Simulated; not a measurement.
This script for an equation of state with a fit of C, space group P6_3/mmc with the program through its Python package holds a mistake.

`eos_c.py`:
```python
# -*- coding: utf-8 -*-
"""Equation of state of C."""

import dft as az
import numpy as np

VECTORS = np.array([
    [2.5221, 0.0, 0.0],
    [-1.26105, 2.18420267, 0.0],
    [0.0, 0.0, 4.1186],
])
SITES = [
    ("C", [1 / 3, 2 / 3, 0.0625]),
    ("C", [2 / 3, 1 / 3, 0.5625]),
    ("C", [1 / 3, 2 / 3, 0.4375]),
    ("C", [2 / 3, 1 / 3, 0.9375]),
]


def crystal_on(cell):
    crystal = az.Crystal(lattice=az.Lattice.of(cell))
    for symbol, position in SITES:
        crystal = crystal.atom(symbol, position)
    return crystal


def main():
    # uniform scaling of the cell
    volumes, energies, pressures = [], [], []
    for scale in np.linspace(0.92, 1.08, 7):
        cell = VECTORS * scale ** (1 / 3)
        calculation = (
            crystal_on(cell).calculation()
            .basis(-550)
            .functional("pbe")
            .pseudopotentials("paw")
            .occupations("cold")
            .kpoints(10, 10, 6)  # sampling of the Brillouin zone
            .stress()
        )
        summary = calculation.run().report
        volumes.append(abs(np.linalg.det(cell)) / len(SITES))
        energies.append(summary["free_energy_ev"] / len(SITES))
        pressures.append(np.trace(summary["stress_gpa"]) / 3)
        print(f"V = {volumes[-1]:8.4f} A^3/atom  F = {energies[-1]:.5f} eV/atom  P = {pressures[-1]:8.3f} GPa")

    # third-order Birch-Murnaghan: a cubic in V^(-2/3)
    x = np.array(volumes) ** (-2 / 3)
    poly = np.polynomial.Polynomial.fit(x, energies, 3).convert()
    roots = poly.deriv().roots()
    x0 = min((r.real for r in roots if abs(r.imag) < 1e-9 and poly.deriv(2)(r.real) > 0), key=lambda r: abs(r - x.mean()))
    v0 = x0 ** -1.5
    b0 = 4 / 9 * poly.deriv(2)(x0) * v0 ** (-7 / 3) * 160.21766
    b1 = 4 + 2 / 3 * x0 * poly.deriv(3)(x0) / poly.deriv(2)(x0)
    print(f"V0 = {v0:.4f} A^3/atom, B0 = {b0:.1f} GPa, dB/dP = {b1:.2f}")


if __name__ == "__main__":
    main()
```

Running `python eos_c.py` prints:
```text
Traceback (most recent call last):
  File "eos_c.py", line 59, in <module>
    main()
    ~~~~^^
  File "eos_c.py", line 41, in main
    summary = calculation.run().report
              ~~~~~~~~~~~~~~~^^
  ...
dft.RefusalError: invalid value for `basis.ecutwfc`: must be finite and > 0; got -550 eV
```
(Library frames cut from the traceback.)

Find the fault and give the corrected script.

The fault: the cutoff is negative. The change:

```diff
--- before
+++ after
@@ -33,3 +33,3 @@
             crystal_on(cell).calculation()
-            .basis(-550)
+            .basis(550)  # a bare number is in eV
             .functional("pbe")
```

With that change:

Output of `python eos_c.py`:
```text
V =   5.2183 A^3/atom  F = -250.71428 eV/atom  P =   46.465 GPa
V =   5.3696 A^3/atom  F = -250.75031 eV/atom  P =   30.197 GPa
V =   5.5209 A^3/atom  F = -250.77190 eV/atom  P =   15.848 GPa
V =   5.6721 A^3/atom  F = -250.78076 eV/atom  P =    3.184 GPa
V =   5.8234 A^3/atom  F = -250.77838 eV/atom  P =   -7.995 GPa
V =   5.9746 A^3/atom  F = -250.76608 eV/atom  P =  -17.863 GPa
V =   6.1259 A^3/atom  F = -250.74502 eV/atom  P =  -26.570 GPa
V0 = 5.7133 A^3/atom, B0 = 433.9 GPa, dB/dP = 3.70
```

What to keep in mind:
- Total energies depend on the potentials; only differences at equal settings carry meaning.
- Shape and fractional positions are held along the curve, so the bulk modulus is an upper value where they are free to relax.
- Pressure is positive in compression.
- Finished in 8.5 s on 1 thread of Intel(R) Xeon(R) Processor @ 2.30GHz, with other jobs on the host, peak memory 0.48 GiB.
